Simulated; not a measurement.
**Cd$_{3}$Pt: what symmetry allows forces and stress to be**

```
Cd Pt
1.0
    -2.07600    2.07600    4.31568
     2.07600   -2.07600    4.31568
     2.07600    2.07600   -4.31568
Cd Pt
3 1
Cartesian
  0.0000 2.0760 2.1578
  2.0760 0.2250 2.1578
  0.0000 0.0000 4.3157
  0.0000 0.0000 0.0000
```

The calculation used DFT PBE, scalar-relativistic, plane waves, PAW.

Settings: cutoff 420 eV, Γ-centred mesh 12×12×12 on the computed 4-atom cell, Gaussian smearing of 0.10 eV; no spin polarisation.

This distorted cell has space group Cm, with 2 operations.

Without a calculation: in which directions can each atom feel a force?

A force must be left unchanged by every operation that keeps its atom in place, so it lies in the space that those operations leave fixed. Atoms that the group maps onto each other feel forces of one size.
```csv
atom,site symmetry,operations at the site,equivalent to atom,allowed force (Cartesian)
Cd1,m,2,1,"in the plane normal to (1.00, 0.00, 0.00)"
Cd2,m,2,2,"in the plane normal to (1.00, 0.00, 0.00)"
Cd3,m,2,3,"in the plane normal to (1.00, 0.00, 0.00)"
Pt4,m,2,4,"in the plane normal to (1.00, 0.00, 0.00)"
```

That leaves 8 independent force components of 12, tied by 2 conditions that the forces sum to zero, so 6 remain. A relaxation in this cell that keeps the symmetry moves the atoms in these directions alone.

And the stress tensor?

It must be invariant under the point group, which leaves 4 independent components: xz, xy vanish.

Do the computed values obey this?

Yes. Forces (eV/Å):
```
Cd1  0.000  0.782  0.003
Cd2  0.000 -1.209 -0.014
Cd3  0.000  0.248 -0.124
Pt4  0.000  0.180  0.136
```

Stress (GPa, compression positive, xx yy zz yz xz xy): 3.93 3.68 3.65 -0.72 0.00 0.00. The program imposes the same operations on density, forces and stress, so this confirms the analysis and is no independent test of the calculation.

Spin–orbit coupling is left out, which can shift energies with elements as heavy as these.

The PBE single point behind this (4 atoms in its input) needed 47 s on one thread (processor not recorded). Command: `dft run input.yaml --threads 1 --pin off --max-ram 1331MiB --backend cpu --events-out ev --progress --plain --runs-dir out`. The program was a development build.
